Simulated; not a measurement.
# Si (diamond): from the first guess to the electronic structure, part 2 of 2

What volume does Si (diamond) take, and is it a metal or an insulator at this level? The pressure is brought towards zero step by step, and the electronic structure follows.

DFT PBE with spin–orbit coupling, plane waves, PAW (the target; the first runs use scalar-relativistic PBE). Earlier steps stand in the parts before.

**7. Bands and density of states at the final cell**

Contents of input.yaml:

```yaml
crystal:
  lattice:
    - [0.0, 2.7357621192, 2.7357621192]
    - [2.7357621192, 0.0, 2.7357621192]
    - [2.7357621192, 2.7357621192, 0.0]
  atoms:
    - { symbol: Si, position: [0.5, 0.5, 0.5] }
    - { symbol: Si, position: [0.75, 0.75, 0.75] }
basis:
  ecutwfc: 420
  ecutrho_ratio: 4
kpoints:
  mp_grid: { grid: [14, 14, 14] }
  band_path:
    path:
      - [[0.0, 0.0, 0.0], [0.5, 0.0, 0.5], [0.625, 0.25, 0.625]]
      - [[0.375, 0.375, 0.75], [0.0, 0.0, 0.0], [0.5, 0.5, 0.5], [0.5, 0.25, 0.75], [0.5, 0.0, 0.5]]
    npoints: 10
hamiltonian:
  xc: pbe
scf:
  occupations: { method: gaussian, width: 0.05 }
output:
  forces: true
  stress: true
  eigenvalues: true
  populations: true
  dos: { projected: true, de: 0.02, nscf_kmesh: { grid: [21, 21, 21] } }
  bader: true
magnetization:
  noncollinear: true
  spin_orbit: true
checkpoint:
  read: start.run
  write: ck
  compress: false
  write_wavefunctions: false
  write_every: 100000
```

The run starts from a saved state of the same cell, the folder start.run.

Log:

```text
Warning: RAYON_NUM_THREADS=4 ignored (pool sized by the plan → 4); use --threads N
Engine: dft, x86_64-unknown-linux-gnu
Pseudopotentials: kind: paw_fr
Pseudopotential: Si, paw_fr, valence charge 4, recommended cutoff 420 eV (normal), Si.paw#standard-fr
Functional definition: PBE
  parameter kappa = 0.804
  parameter beta = 0.06672455060314922
  exchange = pbe_x(kappa = kappa, mu = beta*pi^2/3)
  correlation = pbe_c(beta = beta)
non-collinear run that drives no moment, with spin-orbit: no starting moment large enough to seed its density (crystal.atoms[].spin), no starting occupations that ask for one, no magnetisation constraint and no magnetic field, so the semilocal B_xc is pinned to zero
Crystal: 2 atoms, lattice volume = 40.951 Å³
Basis set: ecut = 420 eV, 821 PW (Γ), exchange–correlation on 54×54×54 points (8 copies of the dense FFT grid, shifted against one another)
Bands: 16, of which v1, the nominal top of the filled ones, is band 8 counted from 1 (7 counted from 0)
Symmetry: 48 space group operations + 48 with time reversal
Magnetic group: BNS 227.129 (UNI 1631), of the structure as read, at distance tolerance 3.4e-5 Å
k-points: 104 of 2744
Projection manifold: j_resolved (fully-relativistic pseudo-atomic orbitals)
Non-local potential: Si, projectors of the file, l = 0: 2, l = 1: 4, l = 2: 4
PAW form: soft (Blöchl's): semilocal exchange-correlation on the pseudo side does not see the compensation charge
PAW one-centre angular grid: Si, 110 points (default); XC on 64 Gauss nodes
Initial density: read from a saved state, or passed on in memory by an earlier SCF of this step, an earlier step, the calling program or the single point that the run made first
Stability of the state it starts from, as read at its close in the noncollinear treatment: not read negative (Ritz values of 1 − χ₀K, real part plus size of imaginary part, from 0.91 to 1.2, by its mixing steps under the symmetry group of the SCF that read it)
Initial wavefunctions: pseudopotential atomic-orbital guess
Functional: x = pbe(κ = 0.804, μ = 0.2195149727645171), c = pbe(β = 0.06672455060314922)
iter 1 solved again at ethr=6.44e-8 eV; its pass at ethr=3.10e-3 eV (dr2=5.15e-6 eV) is discarded
SCF iter   1: F=—  HF=-1271.624658 eV  |F-HF|=—  |Δ(HF+E_count)|=         —  Δρ=1.29e-6  dr2=3.41e-10  dr2_m=0.00e0 (ungated)  ethr=6.44e-8  |M|=0.00e0 ∫|m|=0.00e0 μB  |m|>n=0.0e0 m-floor=0.0e0 τ_xc=0.0e0  β_m=0.30  ⟨swp⟩=3.1  Hψ=8175  notcnv=0
eigensolver tolerance schedule: the retry pair's looser diagonalisation over-reported the residual by 15104.88 of it (diagonalisation noise at 0.46 of the residual, at the tolerance the schedule requests for it); recorded, not acted on — ethr = c·dr2/N_el stays at c = 1.0e-1
preconditioner: auto → none  [insulator: Δε(μ)=0.597 eV  Ē_g=9.367 eV  σ=0.050 eV  W_gap=1.00  n_scr=8 (ndim 8)  ℏωp=16.4 eV  f_vac=0.000  D(μ)=0.00/eV (n_scr^D=0)  ε∞_Penn≈4.1]
SCF iter   2: F=-1271.624658 eV  HF=-1271.624658 eV  |F-HF|=2.34e-10  |Δ(HF+E_count)|=   1.34e-9  Δρ=8.27e-7  dr2=1.60e-10  dr2_m=0.00e0 (ungated)  ethr=4.26e-12  |M|=0.00e0 ∫|m|=0.00e0 μB  |m|>n=0.0e0 m-floor=0.0e0 τ_xc=0.0e0  ⟨swp⟩=5.5  Hψ=3390  notcnv=0
SCF 1 converged in 2 iterations: F = -1271.624658 eV  dr2 = 1.60e-10
NSCF: frozen V_eff on 62 k-points
NSCF: frozen V_eff on 286 k-points
SCF converged after 2 iterations
Magnetization: |M| = 0.0000 μB,  M = (+0.0000, +0.0000, +0.0000) μB
Absolute magnetization: 0.0000 μB (∫|m|)
  site 0: m = (+0.0000, +0.0000, +0.0000) μB, |m| = 0.0000 μB  (R = 0.98 Å)
  site 1: m = (+0.0000, +0.0000, +0.0000) μB, |m| = 0.0000 μB  (R = 0.98 Å)
Free energy (F): -1271.624658 eV
Harris-Foulkes:  -1271.624658 eV  (|F-HF|=2.34e-10)
Internal energy: -1271.624658 eV  (E = F + TS)
E sigma→0 (E₀):  -1271.624658 eV
Fermi energy:    6.307092 eV
--- Per-component energies (eV) ---
  E_band       = 7.968553
  E_kinetic    = 80.110195
  E_local      = -56.193697  (includes V_loc(G=0)·N_el)
  E_nonlocal   = 51.748333
  E_hartree    = 15.183982
  E_xc         = -110.106314
  E_vxc        = -93.137954  (∫ρ·V_xc dr)
  E_paw        = -1025.540483  (= ΣΔE_a)
  E_vpaw       = -4.926268  (= ΣTr[D̂ρ^β])
  E_aug_tail   = 0.000013  (compensation charges beyond the density's cutoff)
  E_ewald      = -226.826687
  E_smearing   = -0.000000  (= −TS)
  E_closure    = 0.000000  (closes the sum)
  Σ components = -1271.624658   (vs F -1271.624658, Δ=0.00e0)
--- Forces (eV/Å), atoms counted from 1 ---
  atom   1  Si     0.00000000    -0.00000000    -0.00000000
  atom   2  Si    -0.00000000     0.00000000    -0.00000000
  max |Σ_I F_I| component: 9.25e-18 eV/Å
--- Stress (GPa, compression-positive) ---
       -0.062922      -0.000000       0.000000
        0.000000      -0.062922       0.000000
       -0.000000       0.000000      -0.062922
  P = ⅓ Tr σ = -0.0629 GPa (-0.629 kbar)
--- Band table (eV; the first three rows and the last of 104) ---
  k-point 0: bands = ["-5.8128", "-5.8128", "5.9637", "5.9637", "6.0111", "6.0111", "6.0111", "6.0111", "8.5238", "8.5238", "8.5585", "8.5585", "8.5585", "8.5585", "9.1029", "9.1029"]
  k-point 1: bands = ["-5.7471", "-5.7471", "5.3274", "5.3274", "5.8743", "5.8743", "5.9051", "5.9051", "8.5717", "8.5717", "8.6921", "8.6921", "8.7142", "8.7142", "9.6339", "9.6339"]
  k-point 2: bands = ["-5.5518", "-5.5518", "4.0739", "4.0739", "5.6303", "5.6303", "5.6612", "5.6612", "8.3632", "8.3632", "9.0460", "9.0460", "9.0696", "9.0696", "10.8261", "10.8261"]
  k-point 103: bands = ["-1.6068", "-1.6068", "-1.6016", "-1.6016", "2.2711", "2.2711", "2.2836", "2.2836", "9.7110", "9.7110", "9.7162", "9.7162", "11.5052", "11.5052", "11.5170", "11.5170"]
--- Löwdin populations: 2 sites ---
  site symbol       q [e]
     0     Si      3.9631
     1     Si      3.9631
  spilling = 0.009217 (of n_electrons = 8.000000)
--- Bader charges: 2 sites ---
  site symbol  charge [e]  shift [e]  m_x [muB]  m_y [muB]  m_z [muB]
     0     Si     -0.0001     0.0000     0.0000     0.0000     0.0000
     1     Si      0.0001     0.0000     0.0000     0.0000     0.0000
  estimated error of the sums over rays = 1.0e-4 e
```

It took 13 s on 4 threads of an x86-64 CPU, shared host; peak memory 0.54 GiB.

Result: volume 20.476 Å³/atom, pressure -0.06 GPa, gap on the mesh 0.60 eV.

Band energies at the corners of the path (eV from the valence-band top), the four nearest on each side:

```tsv
point	filled	empty
Γ	0.00 0.00 0.00 0.00	2.51 2.51 2.55 2.55
X	-2.81 -2.81 -2.81 -2.81	0.74 0.74 0.74 0.74
U	-4.21 -4.21 -2.39 -2.39	1.22 1.22
K	-4.21 -4.21 -2.39 -2.39	1.22 1.22
L	-1.21 -1.21 -1.18 -1.18	1.44 1.44
W	-3.78 -3.78 -3.77 -3.77
```

Empty levels over 3.1 eV, where the set of bands solved is no longer complete, are left out.

Highest filled and lowest empty level along the path:

```tsv
distance (1/Å)	highest filled (eV)	lowest empty (eV)
0.00	0.00	2.51
0.23	-0.57	2.17
0.46	-1.46	1.46
0.69	-2.19	0.87
0.92	-2.65	0.60
1.15	-2.81	0.74
1.23	-2.79	0.76
1.31	-2.74	0.82
1.39	-2.66	0.91
1.47	-2.54	1.05
1.55	-2.39	1.22
1.68	-2.12	1.53
1.92	-1.44	2.29
2.16	-0.74	2.89
2.41	-0.24	2.91
2.65	-0.04	2.58
2.87	-0.05	2.57
3.07	-0.38	2.32
3.27	-0.75	1.93
3.47	-1.02	1.62
3.67	-1.16	1.46
3.85	-1.23	1.62
4.01	-1.55	2.39
4.17	-2.12	3.00
4.34	-2.83	3.42
4.50	-3.50	3.95
4.64	-3.75	3.92
4.75	-3.60	2.90
4.87	-3.35	1.97
4.98	-3.05	1.23
5.10	-2.84	0.79
```

Counts of states by energy window, in eV from the valence-band top:

```tsv
from	to	total	Si 3p	Si 3s
-7	-6	0.90	0.50	0.39
-6	-5	0.41	0.23	0.17
-5	-4	0.48	0.38	0.10
-4	-3	1.11	1.00	0.10
-3	-2	1.45	1.36	0.07
-2	-1	1.14	1.09	0.03
-1	0	0.30	0.29	0.01
0	1	0.09	0.05	0.03
1	2	0.76	0.43	0.21
2	3	1.40	0.83	0.34
```

Below -7 eV the file holds 1.4 more states, down to its end at -10 eV.

**8. What came out**

This closing draws on all 2 parts. Changes of volume or cell count from the first structure of part 1.

| quantity | value |
| --- | --- |
| space group | Fd-3m (No. 227) |
| conventional cell | a = 5.472 Å, b = 5.472 Å, c = 5.472 Å, α = 90.00°, β = 90.00°, γ = 90.00° |
| volume | 20.476 Å³/atom |
| pressure | -0.06 GPa |
| gap | 0.60 eV on the path, indirect |

**Reading.** From the first run shown, the volume went from 20.01 to 20.48 Å³/atom (+2.3 %) in 4 runs, where the pressure is zero within 0.06 GPa. The gap on the path is indirect, 0.60 eV, with the valence top at Γ and the conduction bottom between Γ and X; the top 1 eV of the valence band is led by Si 3p (98 % of the projected weight), the lowest 1 eV of the conduction band by Si 3p (68 % of the projected weight, then Si 3s with 32 %). It is the Kohn-Sham gap of a semilocal functional; such gaps usually fall short of measured ones. Against the measured gap of Si, 1.12 eV (indirect; 300 K; “Enhanced near-infrared absorber: two-step fabricated structured black silicon and its device application”, 2018, pmc:6179974), the calculated 0.60 eV is off by -46.2 %.
